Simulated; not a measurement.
**⁷⁵As nuclear quadrupole resonance in CaAsH₅O₆**

Cell: a computed structure from the Materials Project (it need not be an observed phase).

Space group Cc (No. 9); a = 6.2360, b = 17.2821, c = 6.1553 Å, β = 108.43°.

| site | Wyckoff | site symmetry | x | y | z |
| --- | --- | --- | --- | --- | --- |
| Ca | 4a | 1 | 0.7157 | 0.1724 | 0.8794 |
| H3 | 4a | 1 | 0.8199 | 0.0859 | 0.3666 |
| H4 | 4a | 1 | 0.8130 | 0.0163 | 0.7000 |
| H5 | 4a | 1 | 0.5751 | 0.9257 | 0.7144 |
| H6 | 4a | 1 | 0.5268 | 0.4259 | 0.2395 |
| H9 | 4a | 1 | 0.6820 | 0.6833 | 0.6951 |
| As | 4a | 1 | 0.3099 | 0.1801 | 0.0836 |
| O15 | 4a | 1 | 0.7390 | 0.0725 | 0.2048 |
| O16 | 4a | 1 | 0.8596 | 0.0724 | 0.6962 |
| O17 | 4a | 1 | 0.5315 | 0.2401 | 0.0928 |
| O18 | 4a | 1 | 0.5735 | 0.2700 | 0.5885 |
| O20 | 4a | 1 | 0.3586 | 0.1019 | 0.2566 |
| O21 | 4a | 1 | 0.2720 | 0.1406 | 0.7976 |

One atom of each set is listed; the run and its k-mesh use a cell of 26 atoms with edges of 9.19, 9.19, 6.16 Å.

Level of theory: DFT, r2SCAN, plane waves and PAW, scalar-relativistic, 500 eV cutoff, Γ-centred 4×4×4 k-points, Fermi–Dirac smearing 0.02 eV.

⁷⁵As: I = 3/2, Q = 311.0 mb (year-2017 value). Static lattice, zero field.

Problem. At which frequencies do the ⁷⁵As NQR lines lie?

Solution. For I = 3/2 there is one line, ν = (|C_Q|/2)(1 + η²/3)^½.

| site | atoms | V_zz (10²¹ V/m²) | C_Q (MHz) | η | line frequencies (MHz) |
| --- | --- | --- | --- | --- | --- |
| As | 2 | 12.11 | 91.0 | 0.60 | 48.2 |

At this cell the principal stresses reach 5 GPa in size with r2SCAN, which can matter for small gradients. The largest force is 1.4 eV/Å, so the atoms aren't at the calculated equilibrium and relaxing them would move these values.

The run took 3.2 min of wall time (3.2 min of CPU time) and 1.7 GiB at its peak, on 1 thread of Arm Neoverse V2 (aarch64; 8 cores open to the job, memory cap 2.5 GiB, no GPU), a shared host with a load of 0.2 a core.
